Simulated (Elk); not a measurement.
# Eu: computed DOS

```yaml
crystal:
  lattice:
    - [-2.27550, 2.27550, 2.27550]
    - [2.27550, -2.27550, 2.27550]
    - [2.27550, 2.27550, -2.27550]
  atoms:
    - { symbol: Eu, position: [0.00000, 0.00000, 0.00000] }
```

The structure is an experimental refinement, used without relaxation.

Where the f shell is localised, expect the real compound to differ from this run without U.

Runs of this kind can end on a higher state of the open shell or of the magnetic order, so this needn't be the ground state of the method.

Spin–orbit coupling is left out, though it moves levels of the heavy atoms by tenths of an eV or more.

The calculation used DFT, PBE, all-electron APW+lo, Dirac cores, scalar-relativistic bands (Elk 11.2.3 with local patches).

The runs use a Γ-centred 10×10×10 k mesh, Fermi–Dirac smearing of 0.0816 eV, R·Kmax = 8 on the mean sphere radius, lmax = 10, spin-polarised from start moments Eu up, ending with a cell moment of 7.53 μB; no run of a second program bears this one out, and levels, gaps and moments can depend on Elk's basis and start.

States per eV and cell, averaged over 0.4 eV, from -4.4 to 2.0 eV, with energies (bin centres) from the Fermi level; empty bins are left out. The partial columns, the largest 4 alone, are parts inside the muffin-tin spheres by angular momentum, or the part between the spheres (interstitial), summed over atoms of an element and both spins.

```
E (eV)  spin-up  spin-down   Eu f  interstitial  Eu d  Eu s
  -4.3     0.01       0.00   0.00          0.01  0.00  0.00
  -3.9     0.05       0.00   0.00          0.04  0.00  0.01
  -3.5     0.09       0.00   0.00          0.07  0.00  0.01
  -3.1     0.13       0.03   0.00          0.12  0.00  0.02
  -2.7     0.17       0.07   0.00          0.19  0.00  0.03
  -2.3     0.22       0.11   0.00          0.26  0.01  0.04
  -2.0     0.33       0.14   0.01          0.36  0.03  0.06
  -1.6     0.53       0.19   0.04          0.51  0.07  0.07
  -1.2     4.68       0.25   3.98          0.74  0.12  0.07
  -0.8    12.39       0.39  11.49          1.01  0.18  0.06
  -0.4     2.41       0.49   2.00          0.65  0.17  0.05
   0.0     0.94       0.55   0.08          0.98  0.34  0.03
   0.4     1.49       0.50   0.08          1.26  0.57  0.02
   0.7     1.13       0.54   0.05          0.99  0.58  0.00
   1.1     0.77       1.36   0.04          1.30  0.70  0.00
   1.5     0.41       1.33   0.04          1.00  0.64  0.01
   1.9     0.29       0.94   0.04          0.64  0.51  0.01
```

Q: Which of the resolved shells contributes most within 0.3 eV of the Fermi level?

A: Eu d, with 24 % of all states there; Eu f follows with 5 %.

Q: Where is the centre of the filled Eu f states between -15 eV and the top of the filled states?

A: -0.83 eV from the Fermi level.

The Elk run behind this took 74 s of wall time on one thread (processor not recorded).
